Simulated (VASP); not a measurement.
HoSe:

```
Ho Se
1.0
     0.00000    2.84000    2.84000
     2.84000    0.00000    2.84000
     2.84000    2.84000    0.00000
Ho Se
1 1
Direct
  0.00000 0.00000 0.00000
  0.50000 0.50000 0.50000
```

| Quantity | Value |
| --- | --- |
| Program | VASP 6.6.1 |
| Task | relaxation of cell and atoms |
| Functional | PBE |
| Dispersion | D3(BJ) |
| Potentials or basis | VASP PAW PBE potentials, release 64 (Ho, Se) |
| Cutoff | 600 eV |
| k mesh | 6 × 6 × 6 |
| Occupations | fermi-dirac, width 0.05 eV |
| Spin | collinear spin, ferromagnetic start |
| Starting moments | [4.0, 0.0] μB |

At the start: pressure 3.0 GPa; volume 22.91 Å³/atom.

Q: How do energy, volume and symmetry change on relaxing?

A: Over 3 steps the energy falls by 8.7 meV/atom and the volume is 23.88 Å³/atom (+4.3 %); space group Fm-3m (No. 225, to 0.05 Å); moment 3.34 μB per cell.

The path:
| step | energy change (eV) | largest force (eV/Å) | pressure (GPa) | volume (Å³) |
| --- | --- | --- | --- | --- |
| 1 | 0.0000 | 0.0000 | 2.98 | 45.81 |
| 2 | -0.0140 | 0.0000 | -1.20 | 48.70 |
| 3 | -0.0175 | 0.0000 | 0.00 | 47.77 |

Final structure:
```yaml
crystal:
  lattice:
    - [0.00000, 2.87988, 2.87988]
    - [2.87988, 0.00000, 2.87988]
    - [2.87988, 2.87988, 0.00000]
  atoms:
    - { symbol: Ho, position: [0.00000, 0.00000, 0.00000] }
    - { symbol: Se, position: [0.50000, 0.50000, 0.50000] }
```

Caveat: the magnetic or orbital state may not be the lowest; without U or exact exchange the f levels are misplaced, which can close gaps and shift moments and volumes; pairwise dispersion overbinds metals, which lowers pressure and volume.

Time and hardware: the PBE+D3(BJ) cell relaxation behind this (2 atoms in its input) took 3.2 min on one MPI rank of Intel Xeon 6975P-C (Granite Rapids). The command was `mpirun -np 1 vasp_std > vasp.out`. The host was shared with other jobs.
